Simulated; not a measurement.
Crystal: NbW.

```
CELL_PARAMETERS angstrom
1.61743 -2.27363 0.00000
1.61743 2.27363 0.00000
0.00000 0.00000 4.59849
ATOMIC_POSITIONS crystal
W 0.50000 0.50000 0.50000
Nb 0.00000 0.00000 0.00000
```

The cell comes from a database or a generator and needn't be the stable form of this composition.

| Item | Value |
| --- | --- |
| Program | unnamed code |
| Task | relaxation of cell and atoms |
| Functional | HSEsol |
| Potentials or basis | built-in PAW |
| Cutoff | 420 eV (not typed: the program's choice for these potentials) |
| k mesh | 5 × 5 × 3 |
| Occupations | fermi-dirac, width 0.05 eV |
| Spin | no spin polarisation |

At the start: volume 16.91 Å³/atom.

Problem. How do energy, volume and symmetry change on relaxing?

Solution. It ends after 7 steps and the volume is 16.25 Å³/atom (-3.9 %); space group Cmmm (No. 65, to 0.05 Å).

The path:
```tsv
step	energy change (eV)	largest force (eV/Å)	volume (Å³)
1	0.0000	0.0000	33.82
2	-0.0427	0.0000	32.68
3	-0.0447	0.0000	32.44
4	-0.0448	0.0000	32.48
5	-0.0449	0.0000	32.50
6	-0.0449	0.0000	32.50
7	-0.0444	0.0000	32.50
```

Final structure:
```cif
data_structure
_symmetry_space_group_name_H-M 'P 1'
_symmetry_Int_Tables_number 1
_cell_length_a 2.7375
_cell_length_b 2.7375
_cell_length_c 4.5782
_cell_angle_alpha 90.000
_cell_angle_beta 90.000
_cell_angle_gamma 108.686
_cell_volume 32.50
loop_
_atom_site_label
_atom_site_type_symbol
_atom_site_fract_x
_atom_site_fract_y
_atom_site_fract_z
_atom_site_occupancy
W1 W 0.50000 0.50000 0.50000 1
Nb1 Nb 0.00000 0.00000 0.00000 1
```

Caveat: the k mesh is coarse (spacing up to 0.48 Å⁻¹), so the values aren't converged, least of all with exact exchange; the plane-wave basis is chosen anew once the cell has moved, so the energies of steps on either side of that aren't comparable; the PAW data sets come from PBE, with cores solved anew for the run's functional, which leaves a small shift of forces and pressure.

The HSEsol cell relaxation behind this (2 atoms in its input) took 2.1 min of wall time on one NVIDIA H100 GPU, with 2 threads of AMD EPYC 7R13 (Zen 3). The host was shared, and the program was a development build.
